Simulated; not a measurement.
Set up this calculation, as the native input.

- Task: relaxation of cell and atoms
- Functional: RPBE
- Potentials or basis: built-in PAW
- Cutoff: 420 eV (not typed: the program's choice for these potentials)
- k mesh: 6 × 6 × 6
- Occupations: fermi-dirac, width 0.05 eV
- Spin: no spin polarisation

Crystal: MgO2.

```
Mg O
1.0
     4.82861    0.00000    0.00000
     0.00000    4.82861    0.00000
     0.00000    0.00000    4.82861
Mg O
4 8
Direct
  0.00000 0.00000 0.00000
  0.50000 0.00000 0.50000
  0.50000 0.50000 0.00000
  0.00000 0.50000 0.50000
  0.58942 0.91058 0.08942
  0.91058 0.08942 0.58942
  0.08942 0.58942 0.91058
  0.41058 0.41058 0.41058
  0.58942 0.58942 0.58942
  0.91058 0.41058 0.08942
  0.08942 0.91058 0.41058
  0.41058 0.08942 0.91058
```

The cell is a database's computed one.

These files were run (other wordings do the same):

input.yaml

```yaml
crystal:
  lattice:
    - [4.82861247, 0.0, 0.0]
    - [0.0, 4.82861247, 0.0]
    - [0.0, 0.0, 4.82861247]
  atoms:
    - { symbol: Mg, position: [0.0, 0.0, 0.0] }
    - { symbol: Mg, position: [0.5, 0.0, 0.5] }
    - { symbol: Mg, position: [0.5, 0.5, 0.0] }
    - { symbol: Mg, position: [0.0, 0.5, 0.5] }
    - { symbol: O, position: [0.58942444, 0.91057556, 0.08942444] }
    - { symbol: O, position: [0.91057556, 0.08942444, 0.58942444] }
    - { symbol: O, position: [0.08942444, 0.58942444, 0.91057556] }
    - { symbol: O, position: [0.41057556, 0.41057556, 0.41057556] }
    - { symbol: O, position: [0.58942444, 0.58942444, 0.58942444] }
    - { symbol: O, position: [0.91057556, 0.41057556, 0.08942444] }
    - { symbol: O, position: [0.08942444, 0.91057556, 0.41057556] }
    - { symbol: O, position: [0.41057556, 0.08942444, 0.91057556] }
hamiltonian:
  xc: rpbe
  pseudopotentials: { kind: paw }
kpoints:
  mp_grid: { grid: [6, 6, 6] }
scf:
  occupations: { method: fermi_dirac, width: 0.05 }
output:
  forces: true
  stress: true
relax:
  f_tol: 0.01
  max_steps: 40
  cell: { stress_tol: 0.05 }
```

Potentials or basis: built-in PAW.

The run is started by

```console
$ dft run input.yaml --threads 2 --pin off --max-ram 5120MiB --backend cpu --events-out ev --progress --plain --runs-dir out
```

It gave:

```json
{
 "Relaxed volume": "10.14 Å³/atom",
 "Relaxed cell": "a = 4.956 Å, b = 4.956 Å, c = 4.956 Å, α = 90.00°, β = 90.00°, γ = 90.00°",
 "Space group after relaxing (to 0.05 Å)": "Pa-3 (No. 205)",
 "Energy gained by relaxing": "23.7 meV/atom",
 "Ionic steps": "8",
 "Pressure after relaxing": "0.0 GPa",
 "Band gap on the k mesh": "3.82 eV"
}
```

Caveat: the plane-wave basis is chosen anew once the cell has moved, so the energies of steps on either side of that aren't comparable; the pressure holds a Pulay correction of +0.7 GPa for the finite cutoff; the PAW data sets come from PBE, with cores solved anew for the run's functional, which leaves a small shift of forces and pressure.

Wall time 9.4 s on 2 threads of AMD EPYC 9R45 96-Core Processor (Zen 5), on a shared host, peak memory 0.53 GiB.
